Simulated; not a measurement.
**RbBr: elastic constants**

This session takes RbBr and sets out to find the equilibrium cell, relax to small forces and stress and get the elastic tensor.

The COD entry's cell or inner coordinates are ideal or old and differ from later refinements, so a difference from it is no clean test against experiment.

Computed with an electronic-structure code (DFT PBEsol, scalar-relativistic, plane waves, PAW, unless a step's input says otherwise).

**1. The structure to begin with**

It takes space group Fm-3m (No. 225, cubic). Conventional cell: a = 6.854 Å, b = 6.854 Å, c = 6.854 Å, α = 90.00°, β = 90.00°, γ = 90.00°. Rb (site symmetry m-3m) has 6 Br at 3.43 Å as nearest neighbours. Around Br (site symmetry m-3m) lie 6 Rb at 3.43 Å.

Structure file:

```
CELL_PARAMETERS angstrom
0.00000 3.42700 3.42700
3.42700 0.00000 3.42700
3.42700 3.42700 0.00000
ATOMIC_POSITIONS crystal
Rb 0.00000 0.00000 0.00000
Br 0.50000 0.50000 0.50000
```

Source of the structure: the Crystallography Open Database.

(A quick probe on a coarse mesh, which set the mesh and smearing, is not shown.)

**3. The relaxation**

Input file input.yaml:

```yaml
crystal:
  lattice:
    - [0.0, 3.427, 3.427]
    - [3.427, 0.0, 3.427]
    - [3.427, 3.427, 0.0]
  atoms:
    - { symbol: Rb, position: [0.0, 0.0, 0.0] }
    - { symbol: Br, position: [0.5, 0.5, 0.5] }
basis:
  ecutwfc: 420
kpoints:
  mp_grid: { grid: [6, 6, 6] }
hamiltonian:
  xc: pbesol
scf:
  occupations: { method: gaussian, width: 0.02 }
output:
  forces: true
  stress: true
  eigenvalues: true
relax:
  adjacent_minimum: "off"
  f_tol: 0.005
  max_steps: 80
  cell: { stress_tol: 0.05 }
```

On the command line:

```console
> dft run input.yaml --threads 1 --pin off --max-ram 2560MiB --backend cpu --events-out ev --progress --plain --runs-dir out
```

Further runs follow: a stricter relaxation; elastic constants, atoms relaxed.

**Question.** What will these runs give? Wanted: relaxed cell; volume; formation energy; C11, C12, C44; B, G, E; Poisson ratio; Debye temperature.

The runs gave:

```
                                                               quantity                                                                      value
                                            relaxed cell (conventional)  a = 6.844 Å, b = 6.844 Å, c = 6.844 Å, α = 90.00°, β = 90.00°, γ = 90.00°
                                                   space group (0.01 Å)                                                            Fm-3m (No. 225)
                                                                 volume                                                              40.08 Å³/atom
formation energy (elements from runs with the same settings, not shown)                                                              -1.74 eV/atom
                                            C11, C12, C44 (relaxed-ion)                                                               33, 4, 4 GPa
                                           B, G, E (Hill) (relaxed-ion)                                                              14, 7, 18 GPa
                                            Poisson ratio (relaxed-ion)                                                                       0.29
                                                      Debye temperature                                                                      138 K
```

In words: The volume hardly moved (-0.4 %). Measured lattice constant a of RbBr: 6.889 Å (a printed reference work, textbook). This calculation gives 6.844 Å (-0.6 %). That is the cell relaxed with PBEsol, without thermal expansion or zero-point motion. The tensor is positive definite (least eigenvalue 4 GPa), so the crystal resists every homogeneous strain. By Pugh's rule of thumb B/G = 2.00 (over 1.75) points to a ductile solid (a rule drawn from metals; insulators like this are brittle in practice); Young's modulus ranges from about 11 to 32 GPa with direction.

**Sources of the measured values.**

From a printed reference work, textbook, for a bulk crystal of RbBr: lattice constant a 6.889 Å.

Wall time of the runs with 2 atoms in the input: PBEsol single point, 0.62 s; PBEsol cell relaxation (2 runs), 2.6 to 3.9 s each; PBEsol elastic-constant run, 7.6 s. They ran on one thread of Intel Xeon 6975P-C (Granite Rapids). Each time covers all that its run computed. The hosts were shared, and the program was a development build.
